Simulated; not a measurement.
## NaGdS2 (NaFeO2-type structure)

**The experiment.** The Crystallography Open Database holds a measured cell of trigonal NaGdS2 (space group R-3m) at 293 K (2022, doi:10.1021/acs.chemmater.1c04105): a, c = 4.013, 19.919 Å, 23.16 Å³/atom.

Computed with an electronic-structure code (plane waves, PAW, 420 eV cutoff): PBE, scalar-relativistic, collinear spin, 10×10×10 k-mesh, Gaussian smearing of 0.05 eV; PAW files: the program's generated set soft_2.

```
Na Gd S
1.0
     2.01779    1.16497    6.67475
    -2.01779    1.16497    6.67475
     0.00000   -2.32994    6.67475
Na Gd S
1 1 2
Cartesian
  0.0000 0.0000 10.0121
  0.0000 0.0000 0.0000
  0.0000 0.0000 5.1534
  0.0000 0.0000 14.8708
```

The start was a prototype's sites filled with these elements; the Crystallography Open Database holds the compound in this structure.

Magnetic state: ferromagnetic, site spin moments Gd 6.90 μB.

The cell above was scaled in volume, and shape and atoms were relaxed at each volume within its symmetry. Energies are counted from the cell above.

| V (Å³/atom) | ΔE (meV/atom) | P (GPa) | gap on the mesh (eV) | largest moment (μB) |
| --- | --- | --- | --- | --- |
| 22.24 | 10.4 | 2.7 | 1.81 | 6.89 |
| 22.59 | 5.3 | 1.9 | 1.79 | 6.89 |
| 23.06 | 1.3 | 0.9 | 1.77 | 6.89 |
| 23.54 | 0.0 | 0.0 | 1.75 | 6.90 |
| 24.01 | 1.2 | -0.8 | 1.73 | 6.90 |
| 24.48 | 4.6 | -1.5 | 1.71 | 6.90 |
| 25.18 | 13.5 | -2.5 | 1.68 | 6.90 |
| 25.89 | 26.1 | -3.3 | 1.65 | 6.90 |

Question: What do the points give for the equilibrium volume, the bulk modulus and its pressure derivative (third-order Birch–Murnaghan)?

Answer: V0 = 23.53 Å³/atom, B0 = 42 GPa, B0′ = 4.5.

B0·V0 = 42.2 GPa × 23.53 Å³ = 6.21 eV/atom sets the scale: near the minimum ΔE ≈ ½ B0 V0 x², with x = V/V0 − 1, and a pressure of 0.4 GPa squeezes the volume by about 1 %. At the ends of the curve: x = −5.5 % predicts 9.3 meV/atom and the run gives 10.4; x = +10.0 % predicts 31.1 meV/atom and the run gives 26.1. The curve is steeper than the parabola on the compressed side and flatter on the expanded side: the bulk modulus rises with pressure.

**Against experiment.** PBE gives 4.036, 20.024 Å and 23.54 Å³/atom, +1.6 % in volume (+0.5 % in length) from the database's cell. PBE usually overestimates volumes by a few per cent. The static lattice also lacks zero-point motion and thermal expansion, roughly 1.2 to 3.1 % in volume at 293 K by Grüneisen's rule, γ·3k_BT/(B0·V0) with γ of 1 to 2.5, so its own overestimate is larger than the figure.

Semilocal functionals without a U place occupied f levels too high and empty ones too low, so gaps that touch them come out too small. No spin–orbit coupling, a notable omission for heavy elements. The run wasn't fully tested for a lower electronic state. Site moments are of spin, integrated over atomic spheres. The moments were started parallel, and the real magnetic order may be another.

Timing: 8 of the runs behind this (inputs of 4 atoms) took 2 to 2.4 min of wall time each (median 2.2 min), on 2 threads of Arm Neoverse N1. Launch command: `dft run input.yaml --threads 2 --pin off --max-ram 2662MiB --backend cpu --events-out ev --progress --plain --runs-dir out`. The hosts were shared, so the times are rough. The program was a development build.
